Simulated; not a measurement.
Method: DFT PBE, scalar-relativistic, plane waves, PAW.

Structure of CaPd2:

```
CELL_PARAMETERS angstrom
0.00000 3.87021 3.87021
3.87021 0.00000 3.87021
3.87021 3.87021 0.00000
ATOMIC_POSITIONS crystal
Ca 0.75000 0.75000 0.75000
Ca 0.50000 0.50000 0.50000
Pd 0.12500 0.62500 0.12500
Pd 0.12500 0.12500 0.62500
Pd 0.62500 0.12500 0.12500
Pd 0.12500 0.12500 0.12500
```

Cutoff 420 eV; k points 8×8×8 on the computed 6-atom cell (Γ-centred); Gaussian smearing, width 0.10 eV; no spin polarisation.

Levels along Γ–X–U | K–Γ–L–W–X, in eV from the Fermi level, sorted by energy at each point. Points in fractions of the primitive reciprocal vectors: Γ (0.000 0.000 0.000), X (0.500 0.000 0.500), U (0.625 0.250 0.625), K (0.375 0.375 0.750), L (0.500 0.500 0.500), W (0.500 0.250 0.750).
```csv
point,"k (1/Å, with 2π)",band 42,band 43,band 44,band 45,band 46,band 47,band 48
Γ,0.000,-1.38,0.12,0.12,0.12,0.86,0.86,0.89
-,0.116,-1.38,-0.03,-0.03,-0.03,0.83,0.88,1.03
-,0.232,-1.39,-0.33,-0.33,-0.31,0.66,0.69,1.25
-,0.348,-1.40,-0.66,-0.66,-0.60,0.03,0.55,1.28
-,0.464,-1.40,-0.98,-0.98,-0.86,-0.67,0.47,1.26
-,0.580,-1.40,-1.34,-1.22,-1.22,-1.07,0.48,1.13
-,0.696,-1.97,-1.38,-1.33,-1.33,-1.23,0.57,0.94
X,0.812,-2.19,-1.36,-1.36,-1.32,-1.32,0.73,0.73
-,0.853,-2.18,-1.39,-1.36,-1.32,-1.29,0.70,0.74
-,0.894,-2.15,-1.42,-1.36,-1.31,-1.24,0.61,0.77
-,0.935,-2.11,-1.45,-1.36,-1.30,-1.19,0.47,0.80
-,0.976,-2.06,-1.47,-1.37,-1.29,-1.13,0.33,0.85
-,1.017,-1.94,-1.49,-1.38,-1.27,-1.07,0.18,0.92
-,1.058,-1.82,-1.51,-1.41,-1.25,-1.00,0.05,0.99
U,1.099,-1.69,-1.52,-1.45,-1.23,-0.93,-0.07,1.07
K,1.099,-1.69,-1.52,-1.45,-1.23,-0.93,-0.07,1.07
-,1.222,-1.63,-1.53,-1.28,-1.13,-0.72,-0.23,1.35
-,1.345,-1.62,-1.53,-0.99,-0.84,-0.52,-0.18,1.58
-,1.468,-1.51,-1.51,-0.81,-0.38,-0.34,-0.02,1.62
-,1.591,-1.46,-1.34,-0.57,-0.18,0.13,0.23,1.40
-,1.714,-1.43,-0.69,-0.31,-0.04,0.52,0.69,1.15
-,1.837,-1.39,-0.16,-0.04,0.07,0.78,0.94,0.94
Γ,1.960,-1.38,0.12,0.12,0.12,0.86,0.86,0.89
-,2.060,-1.39,-0.05,-0.05,0.12,0.79,0.92,0.92
-,2.161,-1.41,-0.37,-0.37,0.12,0.41,1.06,1.06
-,2.261,-1.41,-0.70,-0.70,-0.23,0.12,1.26,1.26
-,2.361,-1.42,-0.98,-0.98,-0.95,0.12,1.32,1.48
-,2.462,-1.43,-1.43,-1.15,-1.15,0.12,1.44,1.69
-,2.562,-1.44,-1.44,-1.22,-1.22,0.12,1.58,1.85
L,2.663,-1.44,-1.44,-1.24,-1.24,0.12,1.64,1.90
-,2.745,-1.46,-1.45,-1.24,-1.23,0.06,1.32,1.80
-,2.827,-1.51,-1.47,-1.23,-1.18,-0.11,0.85,1.56
-,2.909,-1.58,-1.50,-1.22,-1.13,-0.35,0.44,1.27
-,2.991,-1.63,-1.55,-1.18,-1.18,-0.56,0.15,0.96
-,3.073,-1.68,-1.60,-1.39,-1.12,-0.66,0.00,0.67
-,3.155,-1.71,-1.66,-1.55,-1.01,-0.75,0.03,0.40
W,3.237,-1.72,-1.64,-1.64,-0.88,-0.88,0.17,0.17
-,3.295,-1.75,-1.60,-1.60,-0.91,-0.91,0.21,0.21
-,3.353,-1.82,-1.55,-1.55,-0.98,-0.98,0.29,0.29
-,3.411,-1.90,-1.51,-1.51,-1.07,-1.07,0.41,0.41
-,3.469,-1.99,-1.46,-1.46,-1.16,-1.16,0.53,0.53
-,3.527,-2.09,-1.42,-1.42,-1.23,-1.23,0.63,0.63
-,3.585,-2.17,-1.39,-1.39,-1.29,-1.29,0.71,0.71
X,3.643,-2.19,-1.36,-1.36,-1.32,-1.32,0.73,0.73
```

Run time: the PBE single point behind this (6 atoms in its input) took 70 s on one thread (processor not recorded). The program was a development build.
